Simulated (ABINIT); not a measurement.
# TePd (P6_3/mmc) in ABINIT: convergence with pawecutdg

Aim: find how far pawecutdg must go before the results for TePd settle, at PBEsol. This setting moves, with any that are tied to it; all else stays.

Everything below comes from runs of ABINIT 10.8.3 (patched build). Logs are shortened: lines on timing, memory, paths and dates and some standing lists are left out, and cuts for length are marked. The log counts tension as positive stress, the text compression.

**1. The crystal as given**

It takes space group P6_3/mmc (No. 194, hexagonal). Conventional cell: a = 4.152 Å, b = 4.152 Å, c = 5.672 Å, α = 90.00°, β = 90.00°, γ = 120.00°. Around Te (site symmetry -6m2) lie 6 Pd at 2.79 Å. Pd (site symmetry -3m) is surrounded by 6 Te at 2.79 Å and 2 Pd at 2.84 Å.

**2. With pawecutdg 22 Ha**

Input file run.abi:

```
# Pseudopotentials
pp_dirpath "./"
pseudos "Te.GGA_PBE-JTH.xml, Pd.GGA_PBE-JTH.xml"

# Structure
acell 3*1.0 Angstrom
rprim
     4.1521000000     0.0000000000     0.0000000000
    -2.0760500000     3.5958240791     0.0000000000
     0.0000000000     0.0000000000     5.6719000000
ntypat 2
znucl 52 46
natom 4
typat 1 1 2 2
xred
     0.6666666667     0.3333333333     0.7500000000
     0.3333333333     0.6666666667     0.2500000000
     0.0000000000     0.0000000000     0.5000000000
     0.0000000000     0.0000000000     0.0000000000

# Plane-wave basis
ecut 22.0
pawecutdg 22.0
pawxcdev 0

# k points
kptopt 1
ngkpt 7 7 5
nshiftk 1
shiftk 0.0 0.0 0.0

# Exchange and correlation
ixc -116133

# Bands and occupations
nband 29
occopt 7
tsmear 0.1 eV

# SCF cycle
nstep 100
tolvrs 1.0e-9

# Output
iomode 3
prtwf 0
prtden 0
prteig 0
prtebands 0
enunit 2
```

Potentials or basis: JTH PAW PBE v2.0.

Command:

```sh
abinit run.abi > log 2>&1
```

It took 2.5 min on 1 thread of Arm Neoverse V2, shared host; peak memory 0.16 GiB.

The run converged. Its results:

* Free energy: -7464.5723 eV
* Pressure: 0.3 GPa
* Band gap on the k mesh: none (metal or under the smearing width)
* Valence electrons inside the program's atomic spheres: Te 3.07; Pd 16.93

**3. With pawecutdg 26.4**

run.abi: that of step 2 with these lines changed.

```diff
@@ -22,3 +22,3 @@
 ecut 22.0
-pawecutdg 22.0
+pawecutdg 26.4
 pawxcdev 0
```

Potentials or basis: JTH PAW PBE v2.0.

Command:

```sh
abinit run.abi > log 2>&1
```

Run time: 2.6 min. Hardware: 1 thread of Arm Neoverse V2, shared host; peak memory 0.17 GiB.

The run converged. Its results:

```yaml
Free_energy: -7464.5724 eV
Pressure: 0.3 GPa
Band_gap_on_the_k_mesh: none (metal or under the smearing width)
Valence_electrons_inside_the_program's_atomic_spheres: Te 3.08; Pd 16.96
```

**4. With pawecutdg 33**

run.abi: that of step 3 with these lines changed.

```diff
@@ -22,3 +22,3 @@
 ecut 22.0
-pawecutdg 26.4
+pawecutdg 33.0
 pawxcdev 0
```

Command:

```sh
abinit run.abi > log 2>&1
```

Wall time 2.5 min (1 thread of Arm Neoverse V2, shared host); peak memory 0.18 GiB.

Results (log left out):

- Free energy: -7464.5721 eV
- Pressure: 0.3 GPa
- Band gap on the k mesh: none (metal or under the smearing width)
- Valence electrons inside the program's atomic spheres: Te 3.06; Pd 16.95

**5. With pawecutdg 39.6**

run.abi: that of step 4 with these lines changed.

```diff
@@ -22,3 +22,3 @@
 ecut 22.0
-pawecutdg 33.0
+pawecutdg 39.6
 pawxcdev 0
```

Command:

```sh
abinit run.abi > log 2>&1
```

Run time: 2.6 min. Hardware: 1 thread of Arm Neoverse V2, shared host; peak memory 0.19 GiB.

The run converged. Its results:

```
Free energy                                           : -7464.5722 eV
Pressure                                              : 0.4 GPa
Band gap on the k mesh                                : none (metal or under the smearing width)
Valence electrons inside the program's atomic spheres : Te 3.07; Pd 16.95
```

**6. With pawecutdg 48.4**

run.abi: that of step 5 with these lines changed.

```diff
@@ -22,3 +22,3 @@
 ecut 22.0
-pawecutdg 39.6
+pawecutdg 48.4
 pawxcdev 0
```

Potentials or basis: JTH PAW PBE v2.0.

Command:

```sh
abinit run.abi > log 2>&1
```

Wall time 2.6 min (1 thread of Arm Neoverse V2, shared host); peak memory 0.21 GiB.

Results (log left out):

```
Free energy                                           : -7464.5720 eV
Pressure                                              : 0.3 GPa
Band gap on the k mesh                                : none (metal or under the smearing width)
Valence electrons inside the program's atomic spheres : Te 3.08; Pd 16.96
```

**7. With pawecutdg 59.4**

run.abi: that of step 6 with these lines changed.

```diff
@@ -22,3 +22,3 @@
 ecut 22.0
-pawecutdg 48.4
+pawecutdg 59.4
 pawxcdev 0
```

Command:

```sh
abinit run.abi > log 2>&1
```

Run time: 2.7 min. Hardware: 1 thread of Arm Neoverse V2, shared host; peak memory 0.26 GiB.

It converged, with:

* Free energy: -7464.5719 eV
* Pressure: 0.3 GPa
* Band gap on the k mesh: none (metal or under the smearing width)
* Valence electrons inside the program's atomic spheres: Te 3.08; Pd 16.95

**8. With pawecutdg 72.6**

run.abi: that of step 7 with these lines changed.

```diff
@@ -22,3 +22,3 @@
 ecut 22.0
-pawecutdg 59.4
+pawecutdg 72.6
 pawxcdev 0
```

Potentials or basis: JTH PAW PBE v2.0.

Command:

```sh
abinit run.abi > log 2>&1
```

run.abo:

```text
.Version 10.8.3 of ABINIT
 Symmetries : space group P6_3/m m c (#194); Bravais hP (primitive hexag.)
================================================================================
 Values of the parameters that define the memory need of the present run
     intxc =       0    ionmov =       0      iscf =      17    lmnmax =      18
     lnmax =       6     mgfft =      48  mpssoang =       3    mqgrid =    4112
     natom =       4  nloc_mem =       2    nspden =       1   nspinor =       1
    nsppol =       1      nsym =      24    n1xccc =       1    ntypat =       2
    occopt =       7   xclevel =       2
       mpw =        2835          nfft =       62208          nkpt =          24
 PAW method is used; the additional fine FFT grid is defined by:
   mgfftf=        90    nfftf =    368640
================================================================================
================================================================================

--------------------------------------------------------------------------------
------------- Echo of variables that govern the present computation ------------
--------------------------------------------------------------------------------
 -outvars: echo values of preprocessed input variables --------
            acell      1.8897261259E+00  1.8897261259E+00  1.8897261259E+00 Bohr
              amu      1.27600000E+02  1.06420000E+02
             ecut      2.20000000E+01 Hartree
           enunit           2
              ixc     -116133
         kptrlatt        7    0    0      0    7    0      0    0    5
          kptrlen      5.35916881E+01
            natom           4
            nband          29
            ngfft          36      36      48
          ngfftdg          64      64      90
             nkpt          24
            nstep         100
             nsym          24
           ntypat           2
           occopt           7
        pawecutdg      7.26000000E+01 Hartree
         pawxcdev           0
           prtden           0
        prtebands           0
           prteig           0
            prtwf           0
            rprim      4.1521000000E+00  0.0000000000E+00  0.0000000000E+00
                      -2.0760500000E+00  3.5958240791E+00  0.0000000000E+00
                       0.0000000000E+00  0.0000000000E+00  5.6719000000E+00
          spgroup         194
           tolvrs      1.00000000E-09
           tsmear      3.67493222E-03 Hartree
            typat      1  1  2  2
           useylm           1
           xangst      2.0760500000E+00  1.1986080264E+00  4.2539250000E+00
                       1.0532755972E-17  2.3972160527E+00  1.4179750000E+00
                      -3.0731713470E-16 -1.3307222284E-16  2.8359500000E+00
                      -3.0731713470E-16 -1.3307222284E-16  0.0000000000E+00
            xcart      3.9231659237E+00  2.2650409021E+00  8.0387532102E+00
                       1.9904024139E-17  4.5300818043E+00  2.6795844034E+00
                      -5.8074521839E-16 -2.5147005613E-16  5.3591688068E+00
                      -5.8074521839E-16 -2.5147005613E-16  0.0000000000E+00
             xred      6.6666666667E-01  3.3333333333E-01  7.5000000000E-01
                       3.3333333333E-01  6.6666666667E-01  2.5000000000E-01
                      -9.2518585385E-17 -3.7007434154E-17  5.0000000000E-01
                      -9.2518585385E-17 -3.7007434154E-17  0.0000000000E+00
            znucl       52.00000   46.00000

================================================================================

 chkinp: Checking input parameters for consistency.

================================================================================
== DATASET  1 ==================================================================

--- !DatasetInfo
iteration_state: {dtset: 1, }
[... 145 lines left out ...]
    3     -0.00000000000000    -0.00000000000000     2.83595000000000
    4     -0.00000000000000    -0.00000000000000     0.00000000000000

 cartesian forces (hartree/bohr) at end:
    1     -0.00000000000000     0.00000000000000    -0.00000000000000
    2      0.00000000000000    -0.00000000000000    -0.00000000000000
    3     -0.00000000000000    -0.00000000000000    -0.00000000000000
    4     -0.00000000000000    -0.00000000000000    -0.00000000000000
 frms,max,avg= 4.4303378E-29 1.2011037E-28   0.000E+00  0.000E+00  0.000E+00 h/b

 cartesian forces (eV/Angstrom) at end:
    1     -0.00000000000000     0.00000000000000    -0.00000000000000
    2      0.00000000000000    -0.00000000000000    -0.00000000000000
    3     -0.00000000000000    -0.00000000000000    -0.00000000000000
    4     -0.00000000000000    -0.00000000000000    -0.00000000000000
 frms,max,avg= 2.2781713E-27 6.1763236E-27   0.000E+00  0.000E+00  0.000E+00 e/A
 length scales=  1.889726125908  1.889726125908  1.889726125908 bohr
              =  1.000000000000  1.000000000000  1.000000000000 angstroms
 Fermi (or HOMO) energy (hartree) =  -0.02254   Average Vxc (hartree)=  -0.40814
 Eigenvalues (hartree) for nkpt=  24  k points:
 kpt#   1, nband= 29, wtk=  0.00408, kpt=  0.0000  0.0000  0.0000 (reduced coord)
  -3.13284   -3.13238   -1.87728   -1.87574   -1.87574   -1.87516   -1.87516   -1.87130
  -0.52201   -0.43425   -0.26522   -0.22497   -0.22497   -0.18961   -0.15946   -0.15946
  -0.14331   -0.14331   -0.10286   -0.10286   -0.06552   -0.06552   -0.03379   -0.00721
   0.04093    0.04093    0.05992    0.09607    0.16947
      occupation numbers for kpt#   1
   2.00000    2.00000    2.00000    2.00000    2.00000    2.00000    2.00000    2.00000
   2.00000    2.00000    2.00000    2.00000    2.00000    2.00000    2.00000    2.00000
   2.00000    2.00000    2.00000    2.00000    2.00000    2.00000    1.99998    0.00000
   0.00000    0.00000    0.00000    0.00000    0.00000
 prteigrs : prtvol=0 or 1, do not print more k-points.

 Fermi (or HOMO) energy (eV) =  -0.61339   Average Vxc (eV)= -11.10606
 Eigenvalues (   eV  ) for nkpt=  24  k points:
 kpt#   1, nband= 29, wtk=  0.00408, kpt=  0.0000  0.0000  0.0000 (reduced coord)
 -85.24886  -85.23645  -51.08327  -51.04140  -51.04140  -51.02563  -51.02563  -50.92063
 -14.20467  -11.81667   -7.21712   -6.12175   -6.12175   -5.15960   -4.33926   -4.33926
  -3.89965   -3.89965   -2.79903   -2.79903   -1.78285   -1.78285   -0.91944   -0.19615
   1.11378    1.11378    1.63053    2.61412    4.61143
 prteigrs : prtvol=0 or 1, do not print more k-points.

--- !EnergyTerms
iteration_state     : {dtset: 1, }
comment             : Components of total free energy in Hartree
kinetic             :  3.12801380649283E+01
hartree             :  6.22466077474808E+01
xc                  : -1.65801038224849E+01
Ewald energy        : -1.75437857170690E+02
psp_core            :  2.61559498282461E+01
local_psp           : -1.79894180079297E+02
PAW spherical_terms : -2.20881510949593E+01
internal            : -2.74317596526776E+02
'-kT*entropy'       : -3.49496548211043E-04
total_energy        : -2.74317946023324E+02
total_energy_eV     : -7.46457158344485E+03
...

--- !EnergyTermsDC
iteration_state     : {dtset: 1, }
comment             : '"Double-counting" decomposition of free energy'
band_energy         : -4.10402473111358E+01
Ewald energy        : -1.75437857170690E+02
psp_core            :  2.61559498282461E+01
xc_dc               : -6.29502965269749E+01
PAW spherical_terms : -2.10451541000973E+01
internal            : -2.74317605280652E+02
'-kT*entropy'       : -3.49496548211043E-04
total_energy_dc     : -2.74317954777200E+02
total_energy_dc_eV  : -7.46457182164994E+03
...

--- !EnergyTermsWithPAWCore
iteration_state     : {dtset: 1, }
comment             : 'Components of total free energy, including PAW core contributions'
Total energy        : -2.36707064873352E+04
Total energy DC     : -2.36707064960891E+04
Total energy (eV)   : -6.44112736942127E+05
Total energy DC (eV): -6.44112737180332E+05
...

 Cartesian components of stress tensor (hartree/bohr^3)
  sigma(1 1)= -2.40075132E-05  sigma(3 2)=  0.00000000E+00
  sigma(2 2)= -2.40075144E-05  sigma(3 1)=  0.00000000E+00
  sigma(3 3)=  1.29373174E-05  sigma(2 1)=  0.00000000E+00

-Cartesian components of stress tensor (GPa)         [Pressure=  3.4401E-01 GPa]
- sigma(1 1)= -7.06325425E-01  sigma(3 2)=  0.00000000E+00
- sigma(2 2)= -7.06325460E-01  sigma(3 1)=  0.00000000E+00
- sigma(3 3)=  3.80629019E-01  sigma(2 1)=  0.00000000E+00

== END DATASET(S) ==============================================================
================================================================================

 -outvars: echo values of variables after computation  --------
            acell      1.8897261259E+00  1.8897261259E+00  1.8897261259E+00 Bohr
           etotal     -2.7431795478E+02
            fcart     -8.5793122045E-29  2.9719609264E-29 -0.0000000000E+00
                       1.2011037086E-28 -9.9065364213E-30 -0.0000000000E+00
                      -1.7158624409E-29 -9.9065364213E-30 -0.0000000000E+00
                      -1.7158624409E-29 -9.9065364213E-30 -0.0000000000E+00
            rprim      4.1521000000E+00  0.0000000000E+00  0.0000000000E+00
                      -2.0760500000E+00  3.5958240791E+00  0.0000000000E+00
                       0.0000000000E+00  0.0000000000E+00  5.6719000000E+00
           strten     -2.4007513238E-05 -2.4007514424E-05  1.2937317409E-05
                       0.0000000000E+00  0.0000000000E+00  0.0000000000E+00
           xangst      2.0760500000E+00  1.1986080264E+00  4.2539250000E+00
                       1.0532755972E-17  2.3972160527E+00  1.4179750000E+00
                      -3.0731713470E-16 -1.3307222284E-16  2.8359500000E+00
                      -3.0731713470E-16 -1.3307222284E-16  0.0000000000E+00
             xred      6.6666666667E-01  3.3333333333E-01  7.5000000000E-01
                       3.3333333333E-01  6.6666666667E-01  2.5000000000E-01
                      -9.2518585385E-17 -3.7007434154E-17  5.0000000000E-01
                      -9.2518585385E-17 -3.7007434154E-17  0.0000000000E+00
 Calculation completed.
```

It took 2.7 min on 1 thread of Arm Neoverse V2, shared host; peak memory 0.29 GiB.

What came out:

```yaml
Free_energy: -7464.5718 eV
Pressure: 0.3 GPa
Band_gap_on_the_k_mesh: none (metal or under the smearing width)
Valence_electrons_inside_the_program's_atomic_spheres: Te 3.07; Pd 16.95
```

**9. The series at a glance**

| pawecutdg | energy less the tightest run, at zero smearing (meV/atom) | SCF cycles | CPU time (s) | peak memory (GiB) |
| --- | --- | --- | --- | --- |
| 22 Ha | -0.12 | 24 | 150 | 0.16 |
| 26.4 | -0.15 | 25 | 150 | 0.17 |
| 33 | -0.06 | 25 | 150 | 0.18 |
| 39.6 | -0.08 | 26 | 160 | 0.19 |
| 48.4 | -0.04 | 26 | 160 | 0.21 |
| 59.4 | -0.01 | 26 | 160 | 0.26 |
| 72.6 | 0.00 | 26 | 160 | 0.29 |

Against the tightest run, the energy stays within 1 meV/atom from 22 Ha on. The tightest run that finished is the yardstick and may itself not be fully converged.

Caveats: the PAW data sets were made with another functional, which shifts forces and pressure a little.
